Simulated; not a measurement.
## E(M) for Cr (Im-3m)

```xyz
1
Lattice="-1.4420 1.4420 1.4420 1.4420 -1.4420 1.4420 1.4420 1.4420 -1.4420" Properties=species:S:1:pos:R:3 pbc="T T T"
Cr    0.0000    0.0000    0.0000
```

The source of the geometry is a structure as deposited in COD; atoms and cell stay fixed.

Settings: r²SCAN, 16×16×16 k mesh, Fermi–Dirac smearing of 0.08 eV. PAW means the program on its default frozen-core files; LAPW is all-electron LAPW. Site moments are integrated in spheres about the atoms, whose radii differ between the methods. Start moments of the first PAW run (μB): Cr 3.

The total moment M of the cell is held by giving each spin its own Fermi level. Half their difference over μB is the field that would hold M, so μB·B = dF/dM. Energies count from each method's free run. The held moment starts spread evenly over Cr.

The free PAW run: The moments died out: the run ends unmagnetised.

```json
{"M (μB/cell)": "0.00", "ΔF PAW (meV/cell)": "0.0", "ΔF LAPW (meV/cell)": "0.0", "B, PAW (T)": "–", "largest site moment, PAW (μB)": "0.00", "pressure, PAW (GPa)": "-14.1"}
{"M (μB/cell)": "0.05", "ΔF PAW (meV/cell)": "+1.6", "ΔF LAPW (meV/cell)": "+1.5", "B, PAW (T)": "+1069", "largest site moment, PAW (μB)": "0.05", "pressure, PAW (GPa)": "-14.1"}
{"M (μB/cell)": "0.15", "ΔF PAW (meV/cell)": "?", "ΔF LAPW (meV/cell)": "–", "B, PAW (T)": "+2982", "largest site moment, PAW (μB)": "0.14", "pressure, PAW (GPa)": "-13.9"}
{"M (μB/cell)": "0.30", "ΔF PAW (meV/cell)": "+47.8", "ΔF LAPW (meV/cell)": "+47.6", "B, PAW (T)": "+4859", "largest site moment, PAW (μB)": "0.27", "pressure, PAW (GPa)": "-13.2"}
{"M (μB/cell)": "0.50", "ΔF PAW (meV/cell)": "+119.0", "ΔF LAPW (meV/cell)": "–", "B, PAW (T)": "?", "largest site moment, PAW (μB)": "0.45", "pressure, PAW (GPa)": "-11.5"}
{"M (μB/cell)": "0.80", "ΔF PAW (meV/cell)": "+250.7", "ΔF LAPW (meV/cell)": "+249.5", "B, PAW (T)": "+8080", "largest site moment, PAW (μB)": "0.73", "pressure, PAW (GPa)": "-7.6"}
{"M (μB/cell)": "1.20", "ΔF PAW (meV/cell)": "+447.1", "ΔF LAPW (meV/cell)": "–", "B, PAW (T)": "+8705", "largest site moment, PAW (μB)": "1.10", "pressure, PAW (GPa)": "-0.5"}
```

Problem. Fill in "ΔF PAW (meV/cell)" for the row "0.15".

Solution. +13.6.

Problem. Give the missing entry: row "0.50", column "B, PAW (T)".

Solution. +7010.

Problem. The unpolarised density of states at the Fermi level, averaged over the smearing, is 0.59 states/eV per cell. What Stoner enhancement follows from the smallest held moment?

Solution. S = M/(μB·B·N) = 0.05/(0.0619 eV × 0.59/eV) ≈ 1.4, so I·N/2 ≈ 0.27; the Stoner criterion for ferromagnetism asks for 1. On this mesh S is a rough figure.

Separate runs put a uniform field on the spins (g = 2):

```
field (T)  M PAW (μB/cell)  M LAPW (μB/cell)
      300            0.014             0.014
      600            0.028             0.028
```

The PAW files were made with PBE; the program remakes their cores once for the run's functional and then keeps them frozen. This cell lies far from its zero-pressure volume, so the numbers describe the cell as given rather than the relaxed compound. The runs typed with the search for lower states off end where their start leads. r²SCAN is known to give itinerant transition metals moments and polarisation energies that are too large. These are results for the start and cell typed. The real compound can order otherwise, in a larger cell, or not at all, since semilocal functionals at zero temperature often overstate magnetism.

Time and hardware: 18 timed runs behind this took 3.4 to 50 s of wall time each (median 12 s), on one thread of Arm Neoverse V1. Launch command: `dft run input.yaml --threads 1 --pin off --max-ram 3072MiB --backend cpu --events-out ev --progress --plain --runs-dir out`. The hosts were shared with other jobs. The program was a development build.
